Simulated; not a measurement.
# NiO2 (C2/m): reference runs

How does NiO2 come out in PBEsol? The cell is run as given and disturbed.

Program: an electronic-structure code. These are calculated values, not measurements. Logs are shortened: lines on timing, memory, paths and dates and some standing lists are left out, and cuts for length are marked.

**1. The structure**

Symmetry: C2/m, No. 12, monoclinic system. The conventional cell has a = 4.875 Å, b = 2.814 Å, c = 4.802 Å, α = 90.00°, β = 109.55°, γ = 90.00°. Ni (site symmetry 2/m) is surrounded by 6 O at 1.92 to 1.95 Å. Around O (site symmetry m) lie 3 Ni at 1.92 to 1.95 Å.

**2. Single point, PBEsol, collinear spin, ferromagnetic start**

File input.yaml:

```yaml
crystal:
  lattice:
    - [2.4377, -1.40705, 0.0]
    - [2.4377, 1.40705, 0.0]
    - [-1.6073222799, 0.0, 4.5253057372]
  atoms:
    - { symbol: Ni, position: [0.0, 0.0, 0.0], spin: 1.0 }
    - { symbol: O, position: [0.262, 0.262, 0.769] }
    - { symbol: O, position: [0.738, 0.738, 0.231] }
hamiltonian:
  xc: pbesol
  pseudopotentials: { kind: paw }
magnetization:
  spin_polarized: true
kpoints:
  mp_grid: { grid: [11, 11, 6] }
scf:
  occupations: { method: fermi_dirac, width: 0.05 }
output:
  forces: true
  stress: true
  eigenvalues: true
```

Potentials or basis: built-in PAW.

Started as:

```sh
dft run input.yaml --threads 2 --pin off --max-ram 5632MiB --backend cpu --events-out ev --progress --plain --runs-dir out
```

Log:

```text
Warning: RAYON_NUM_THREADS=2 ignored (pool sized by the plan → 2); use --threads N
Engine: dft, x86_64-unknown-linux-gnu
Pseudopotentials: kind: paw
Pseudopotential: Ni, paw, valence charge 18, recommended cutoff 420 eV (normal), Ni.paw
Pseudopotential: O, paw, valence charge 6, recommended cutoff 420 eV (normal), O.paw
Functional definition: PBEsol
  exchange = pbesol_x
  correlation = pbesol_c
Crystal: 3 atoms, lattice volume = 31.043 Å³
Basis set: ecut = 420 eV, 613 PW (Γ), exchange–correlation on 40×40×72 points (8 copies of the dense FFT grid, shifted against one another)
Bands: 20, of which v1, the nominal top of the filled ones, is band 15 counted from 1 (14 counted from 0)
Symmetry: 4 space group operations
Space group: C2/m (ITA 12), of the structure as read, at distance tolerance 3.1e-5 Å
Magnetic group: BNS 12.58 (UNI 65), of the structure as read, at distance tolerance 3.1e-5 Å
k-points: 204 of 726
Non-local potential: Ni, projectors of the file, l = 0: 3, l = 1: 2, l = 2: 3, l = 3: 1
Non-local potential: O, projectors of the file, l = 0: 2, l = 1: 2, l = 2: 1
PAW form: soft (Blöchl's): semilocal exchange-correlation on the pseudo side does not see the compensation charge
PAW frozen core: Ni, regenerated for the run's functional, and the local potential with it (the file was generated under x = pbe(κ = 0.804, μ = 0.2195149727645171), c = pbe(β = 0.06672455060314922))
PAW frozen core: O, regenerated for the run's functional, and the local potential with it (the file was generated under x = pbe(κ = 0.804, μ = 0.2195149727645171), c = pbe(β = 0.06672455060314922))
PAW one-centre angular grid: Ni, 590 points (default); XC on 64 Gauss nodes
PAW one-centre angular grid: O, 110 points (default); XC on 64 Gauss nodes
Initial density: superposition of atomic densities (chi_scale 0.1, normalization cell, long waves kept (reshape's long-wave potential 0.20 eV rms))
Starting moments: Σ|m| = 1 μB on 1 of 3 sites
Initial wavefunctions: pseudopotential atomic-orbital guess
Functional: x = pbesol(κ = 0.804, μ = 0.12345679012345678), c = pbesol(β = 0.046)
SCF iter   1: F=—  HF=-6923.265855 eV  |F-HF|=—  |Δ(HF+E_count)|=         —  Δρ=1.85e-1 (↑6.42e-2 ↓1.85e-1)  dr2=1.40e1  dr2_m=1.81e0  M=0.001 μB ∫|m|=0.110 μB  β_m=0.30  ethr=3.10e-3  ⟨swp⟩=5.6  Hψ=34785  notcnv=0
Mixer restart at iter 1: flushing history
preconditioner: auto → none  [insulator: Δε(μ)=0.289 eV  Ē_g=13.618 eV  σ=0.050 eV  W_gap=0.82  n_scr=8 (ndim 8)  ℏωp=31.3 eV  f_vac=0.065  D(μ)=0.03/eV (n_scr^D=0)  ε∞_Penn≈6.3]
SCF iter   2: F=—  HF=-6925.391085 eV  |F-HF|=—  |Δ(HF+E_count)|=    2.13e0  Δρ=1.53e-1 (↑1.53e-1 ↓6.53e-2)  dr2=7.59e0  dr2_m=9.41e-1  M=0.000 μB ∫|m|=0.080 μB  β_m=0.25  ethr=3.10e-3  ⟨swp⟩=3.6  Hψ=22018  notcnv=0  defer=20
SCF iter   3: F=—  HF=-6923.379829 eV  |F-HF|=—  |Δ(HF+E_count)|=    2.01e0  Δρ=6.15e-2 (↑5.34e-2 ↓6.15e-2)  dr2=2.85e-1  dr2_m=7.02e-1  M=0.000 μB ∫|m|=0.085 μB  β_m=0.22  ethr=3.10e-3  ⟨swp⟩=3.0  Hψ=20531  notcnv=0
SCF iter   4: F=—  HF=-6923.453630 eV  |F-HF|=—  |Δ(HF+E_count)|=   7.38e-2  Δρ=3.52e-2 (↑3.21e-2 ↓3.52e-2)  dr2=8.17e-2  dr2_m=2.53e-1  M=0.000 μB ∫|m|=0.061 μB  β_m=0.40  ethr=9.48e-4  ⟨swp⟩=2.0  Hψ=13362  notcnv=0  defer=7
SCF iter   5: F=—  HF=-6923.541040 eV  |F-HF|=—  |Δ(HF+E_count)|=   8.74e-2  Δρ=3.58e-3 (↑2.73e-3 ↓3.58e-3)  dr2=1.02e-3  dr2_m=2.16e-3  M=0.000 μB ∫|m|=0.020 μB  β_m=0.70  ethr=2.72e-4  ⟨swp⟩=3.0  Hψ=14508  notcnv=0  defer=8
SCF iter   6: F=—  HF=-6923.543211 eV  |F-HF|=—  |Δ(HF+E_count)|=   2.17e-3  Δρ=8.79e-4 (↑8.45e-4 ↓8.79e-4)  dr2=1.03e-4  dr2_m=1.43e-4  M=-0.000 μB ∫|m|=0.009 μB  β_m=0.79  ethr=3.40e-6  ⟨swp⟩=2.0  Hψ=16853  notcnv=0  defer=8
SCF iter   7: F=—  HF=-6923.543378 eV  |F-HF|=—  |Δ(HF+E_count)|=   1.68e-4  Δρ=8.37e-4 (↑5.40e-4 ↓8.37e-4)  dr2=3.41e-4  dr2_m=1.45e-5  M=-0.000 μB ∫|m|=0.003 μB  β_m=0.73  ethr=3.43e-7  ⟨swp⟩=2.3  Hψ=15440  notcnv=0  defer=8
SCF iter   8: F=—  HF=-6923.543309 eV  |F-HF|=—  |Δ(HF+E_count)|=   6.89e-5  Δρ=2.18e-4 (↑6.80e-5 ↓2.18e-4)  dr2=1.24e-5  dr2_m=3.42e-6  M=-0.000 μB ∫|m|=0.002 μB  β_m=0.72  ethr=3.43e-7  ⟨swp⟩=2.0  Hψ=13872  notcnv=0  defer=8
SCF iter   9: F=—  HF=-6923.543310 eV  |F-HF|=—  |Δ(HF+E_count)|=   9.83e-7  Δρ=4.49e-5 (↑4.49e-5 ↓3.01e-5)  dr2=2.66e-7  dr2_m=3.66e-7  M=-0.000 μB ∫|m|=0.001 μB  β_m=0.84  ethr=4.14e-8  ⟨swp⟩=2.0  Hψ=12274  notcnv=0  defer=8
SCF iter  10: F=—  HF=-6923.543311 eV  |F-HF|=—  |Δ(HF+E_count)|=   7.20e-7  Δρ=4.12e-5 (↑4.12e-5 ↓2.59e-5)  dr2=9.68e-7  dr2_m=2.76e-8  M=-0.000 μB ∫|m|=0.000 μB  β_m=0.84  ethr=8.87e-10  ⟨swp⟩=2.3  Hψ=13113  notcnv=0  defer=8
SCF iter  11: F=—  HF=-6923.543311 eV  |F-HF|=—  |Δ(HF+E_count)|=   1.21e-7  Δρ=2.84e-5 (↑1.64e-5 ↓2.84e-5)  dr2=3.97e-7  dr2_m=1.33e-8  M=-0.000 μB ∫|m|=0.000 μB  β_m=0.66  ethr=8.87e-10  ⟨swp⟩=2.0  Hψ=13888  notcnv=0  defer=8
SCF iter  12: F=—  HF=-6923.543311 eV  |F-HF|=—  |Δ(HF+E_count)|=   7.29e-8  Δρ=8.39e-6 (↑3.90e-6 ↓8.39e-6)  dr2=2.88e-8  dr2_m=1.85e-9  M=-0.000 μB ∫|m|=0.000 μB  β_m=0.78  ethr=8.87e-10  ⟨swp⟩=1.5  Hψ=9991  notcnv=0  defer=8
SCF iter  13: F=—  HF=-6923.543311 eV  |F-HF|=—  |Δ(HF+E_count)|=   5.50e-9  Δρ=1.74e-6 (↑9.05e-7 ↓1.74e-6)  dr2=1.30e-9  dr2_m=7.83e-11  M=-0.000 μB ∫|m|=0.000 μB  β_m=0.65  ethr=9.59e-11  ⟨swp⟩=1.6  Hψ=10217  notcnv=0  defer=8
SCF iter  14: F=-6923.543311 eV  HF=-6923.543311 eV  |F-HF|=1.15e-10  |Δ(HF+E_count)|=  2.36e-10  Δρ=3.95e-7 (↑3.37e-7 ↓3.95e-7)  dr2=1.15e-10  dr2_m=1.35e-12  M=-0.000 μB ∫|m|=0.000 μB  ethr=4.32e-12  ⟨swp⟩=1.4  Hψ=23143  notcnv=0
SCF 1 converged in 14 iterations: F = -6923.543311 eV  dr2 = 1.15e-10
WARN: the starting moments were not kept: the SCF closed with an absolute magnetisation of 1.4e-6 μB, where they sum to 1 μB in size (1 site). That is at most 0.1 of that sum. Measured as dr2_m measures the in/out step, that magnetisation stands 1.2e-12 eV from none, at or under the dr2_threshold of 1.0e-7 eV: it is no larger than a step whose dr2_m would equal this threshold. The system may hold no moment; this SCF shows only that its start led to no more than that. To try another start: raise the starting moments (crystal.atoms[].spin, magnetization.per_species, magnetization.initial_magnetization, or on a non-collinear deck that types none of these the spinor_matrix: blocks that start its atoms; where the total moment is fixed, keep their sum and leave initial_magnetization as it is; typed ones take the place of any that the run laid by itself, positive ones on a crystal's lanthanoids without a Hubbard term where scf.initial_density.shell_occupations: [] is typed) or, if the notice of its spin-set hold's release reads "site moments contracting" or "site moments show no strong build", lengthen the hold (scf.mixing.spin_hold: { on: { confirm: 4 } }). Each may lead to a state that holds a moment. A second SCF, from the converged charge density, with the starting moments and any scf.initial_density.shell_occupations laid on it anew, would have followed, and was not run: the deck does not ask for one (magnetization.retry_lost_moments is false, the default). To let it run, set magnetization.retry_lost_moments: true and run the deck again, where that key's refused combinations let it; where memory then withholds it, that run's warning says so.
SCF converged after 14 iterations
Magnetization: -0.0000 μB (15.0000 up, 15.0000 down)
Absolute magnetization: 0.0000 μB (∫|ρ↑−ρ↓|, with the PAW one-centre terms)
Spin contamination: 0.0000 ħ² per cell (⟨S²⟩ above its minimum at these occupations)
Per-site moments (μB) at R_I (Å): [(4.921372586687588e-7, 0.79293863372698), (-3.5463541625086273e-7, 0.79293863372698), (-3.5463541631839487e-7, 0.79293863372698)]
Free energy (F): -6923.543311 eV
Harris-Foulkes:  -6923.543311 eV  (|F-HF|=1.15e-10)
Internal energy: -6923.543286 eV  (E = F + TS)
E sigma→0 (E₀):  -6923.543298 eV
Entropy (-TS):   -0.000025 eV (-0.008 meV/atom)
Fermi energy:    7.665774 eV
--- Per-component energies (eV) ---
  E_band       = -493.981702
  E_kinetic    = 618.118880
  E_local      = -5701.559996  (includes V_loc(G=0)·N_el)
  E_nonlocal   = 724.447421
  E_hartree    = 2366.273769
  E_xc         = -227.127864
  E_vxc        = -292.217735  (∫ρ·V_xc dr)
  E_paw        = -1888.398340  (= ΣΔE_a)
  E_vpaw       = -575.322089  (= ΣTr[D̂ρ^β])
  E_aug_tail   = 0.004996  (compensation charges beyond the density's cutoff)
  E_ewald      = -2815.570016
  E_core_change = 0.267865  (= ΣΔE_core)
  E_smearing   = -0.000025  (= −TS)
  E_closure    = 0.000000  (closes the sum)
  Σ components = -6923.543311   (vs F -6923.543311, Δ=0.00e0)
--- Forces (eV/Å), atoms counted from 1 ---
  atom   1  Ni     0.00000000     0.00000000     0.00000000
  atom   2  O     -0.20371175     0.00000000     2.10696176
  atom   3  O      0.20371175    -0.00000000    -2.10696176
  max |Σ_I F_I| component: 4.44e-16 eV/Å
--- Stress (GPa, compression-positive) ---
      -16.130846      -0.000000       2.146864
       -0.000000     -15.072521      -0.000000
        2.146864      -0.000000     -20.895072
  P = ⅓ Tr σ = -17.3661 GPa (-173.661 kbar)
--- Band table (eV; the first three rows and the last of 408) ---
  k-point 0 ↑: bands = ["-96.4059", "-56.9442", "-56.9105", "-56.8158", "-11.6871", "-9.6723", "1.5343", "2.5266", "2.6090", "5.3708", "5.4090", "6.4346", "6.5033", "6.6797", "6.8344", "9.1027", "9.2164", "14.4439", "18.0060", "22.5985"]
  k-point 1 ↑: bands = ["-96.4059", "-56.9442", "-56.9105", "-56.8158", "-11.6362", "-9.7541", "1.7397", "2.5342", "2.6149", "5.3714", "5.4096", "6.2428", "6.4066", "6.4830", "6.9503", "9.1153", "9.2347", "14.7890", "17.9384", "22.5968"]
  k-point 2 ↑: bands = ["-96.4059", "-56.9442", "-56.9105", "-56.8158", "-11.5206", "-9.9304", "2.2343", "2.5498", "2.6270", "5.3727", "5.4110", "5.5109", "6.3513", "6.4405", "6.9819", "9.1396", "9.2705", "15.5919", "17.6495", "22.6530"]
  k-point 203 ↓: bands = ["-96.4017", "-56.9575", "-56.9540", "-56.8093", "-9.9560", "-9.8275", "1.4855", "2.5264", "3.2808", "3.3376", "4.6900", "5.1237", "5.8833", "6.0352", "6.5736", "8.5317", "8.9397", "19.6282", "20.0233", "21.9467"]
```

Run time: 9.1 s. Hardware: 2 threads of Intel Xeon Platinum 8375C at 2.90GHz (Ice Lake), shared host; peak memory 0.52 GiB.

What came out:

| Quantity | Value |
| --- | --- |
| Free energy | -6923.5433 eV |
| Pressure | -17.4 GPa |
| Largest force | 2.117 eV/Å |
| Band gap on the k mesh | 0.67 eV, indirect (least direct gap 0.82 eV) |
| Net moment | 0.00 μB per cell |
| Absolute moment | 0.00 μB per cell |

Forces in eV/Å, atoms in the order of the input:
```
Ni   0.000  0.000  0.000
O   -0.204  0.000  2.107
O    0.204  0.000 -2.107
```

Levels at points of the mesh, in eV from the valence-band top:
Spin up:
```
            k point  band 11  band 12  band 13  band 14  band 15  band 16  band 17  band 18  band 19  band 20
 (0.00, 0.00, 0.00)    -1.87    -0.85    -0.78    -0.60    -0.45     1.82     1.94     7.16    10.73    15.32
(0.00, 0.00, -0.50)    -1.91    -1.87    -0.96    -0.86    -0.30     1.87     2.01     8.89    10.02    15.44
```
Spin down:
```tsv
k point	band 13	band 14	band 15	band 16	band 17	band 18
(0.00, 0.00, 0.00)	-0.78	-0.60	-0.45	1.82	1.94	7.16
(0.00, 0.00, -0.50)	-0.96	-0.86	-0.30	1.87	2.01	8.89
```

Caveat: odd divisions of the mesh miss points on the zone boundary, where band edges often lie, so the gap on the mesh can be too wide; so large a pressure means that the cell lies far from this level's equilibrium, or that cutoff or potentials fall short; the pressure holds a Pulay correction of +0.9 GPa for the finite cutoff; the PAW data sets come from PBE, with cores solved anew for the run's functional, which leaves a small shift of forces and pressure; forces of over 1 eV/Å show positions far from the minimum, so gaps and moduli don't describe the material at rest; the starting moments weren't kept. A k mesh can miss the band edges.

**3. Single point, PBEsol, collinear spin, ferromagnetic start (atoms moved at random, drawn with an rms of 0.05 Å)**

File input.yaml:

```yaml
crystal:
  lattice:
    - [2.4377, -1.40705, 0.0]
    - [2.4377, 1.40705, 0.0]
    - [-1.6073222799, 0.0, 4.5253057372]
  atoms:
    - { symbol: Ni, position: [0.017857, -0.003764, 0.006694], spin: 1.0 }
    - { symbol: O, position: [0.261066, 0.271057, 0.770327] }
    - { symbol: O, position: [0.74577, 0.745263, 0.247747] }
hamiltonian:
  xc: pbesol
  pseudopotentials: { kind: paw }
magnetization:
  spin_polarized: true
kpoints:
  mp_grid: { grid: [11, 11, 6] }
scf:
  occupations: { method: fermi_dirac, width: 0.05 }
output:
  forces: true
  stress: true
  eigenvalues: true
  write_density: true
  write_potential: true
  elf: true
  volumetric_format: npy
```

Potentials or basis: built-in PAW.

Started as:

```sh
dft run input.yaml --threads 2 --pin off --max-ram 5632MiB --backend cpu --events-out ev --progress --plain --runs-dir out
```

Run time: 33 s. Hardware: 2 threads of Intel Xeon Platinum 8375C at 2.90GHz (Ice Lake), shared host; peak memory 0.74 GiB.

Results (log left out):

| Item | Value |
| --- | --- |
| Free energy | -6923.3640 eV |
| Pressure | -20.4 GPa |
| Largest force | 2.708 eV/Å |
| Band gap on the k mesh | 0.60 eV, indirect (least direct gap 0.72 eV) |
| Net moment | 0.00 μB per cell |
| Absolute moment | 0.00 μB per cell |

Forces on the atoms (eV/Å):
```
Ni  -0.134  0.618  0.237
O   -0.145 -0.374  2.445
O    0.279 -0.244 -2.682
```

Stress tensor (GPa, compression positive):
```
-17.97   0.15   2.31
  0.15 -16.94   0.68
  2.31   0.68 -26.28
```

Levels at points of the mesh, in eV from the valence-band top:
Spin up:
```tsv
k point	band 11	band 12	band 13	band 14	band 15	band 16	band 17	band 18	band 19	band 20
(0.00, 0.00, 0.00)	-1.85	-0.80	-0.68	-0.62	-0.40	1.70	1.83	6.95	10.71	15.38
(0.00, 0.00, -0.50)	-1.88	-1.85	-0.87	-0.76	-0.36	1.76	1.91	8.61	10.05	15.87
```
Spin down:
```
            k point  band 12  band 13  band 14  band 15  band 16  band 17  band 18  band 19
 (0.00, 0.00, 0.00)    -0.80    -0.68    -0.62    -0.40     1.70     1.83     6.95    10.71
(0.00, 0.00, -0.50)    -1.85    -0.87    -0.76    -0.36     1.76     1.91     8.61    10.05
```

Caveat: odd divisions of the mesh miss points on the zone boundary, where band edges often lie, so the gap on the mesh can be too wide; the pressure holds a Pulay correction of +0.9 GPa for the finite cutoff; the PAW data sets come from PBE, with cores solved anew for the run's functional, which leaves a small shift of forces and pressure; the starting moments weren't kept. A k mesh can miss the band edges.
